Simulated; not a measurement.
# LaMg: the cost of one run

Method: DFT, levels as named, plane waves, PAW.

## (1) The system as given

The structure is cubic, space group Pm-3m (No. 221). Conventional cell: a = 3.980 Å, b = 3.980 Å, c = 3.980 Å, α = 90.00°, β = 90.00°, γ = 90.00°. Mg (site symmetry m-3m) is surrounded by 8 La at 3.45 Å. La (site symmetry m-3m) has 8 Mg at 3.45 Å as nearest neighbours.

Structure file:

```
Mg La
1.0
     3.97986    0.00000    0.00000
     0.00000    3.97986    0.00000
     0.00000    0.00000    3.97986
Mg La
1 1
Direct
  0.00000 0.00000 0.00000
  0.50000 0.50000 0.50000
```

## (2) Relaxation with PBE

File input.yaml:

```yaml
crystal:
  lattice:
    - [3.97985876, 0.0, 0.0]
    - [0.0, 3.97985876, 0.0]
    - [0.0, 0.0, 3.97985876]
  atoms:
    - { symbol: Mg, position: [0.0, 0.0, 0.0] }
    - { symbol: La, position: [0.5, 0.5, 0.5] }
  symmetry: { tolerance: 0.0003 }
hamiltonian:
  xc: pbe
  pseudopotentials: { kind: paw }
basis:
  ecutwfc: 420
magnetization:
  spin_polarized: false
scf:
  occupations: { method: fermi_dirac, width: 0.02 }
kpoints:
  mp_grid: { grid: [8, 8, 8], shift: [0, 0, 0] }
output:
  forces: true
  stress: true
  eigenvalues: true
relax:
  max_steps: 60
  cell: {}
```

Started as:

```console
$ dft run input.yaml --threads 2 --pin off --max-ram 5632MiB --backend cpu --events-out ev --progress --plain --runs-dir out
```

What time and memory should one allow on 2 threads of AMD EPYC 9R45 (Zen 5), shared host?

About 1.6 s, with a peak of 0.42 GiB.
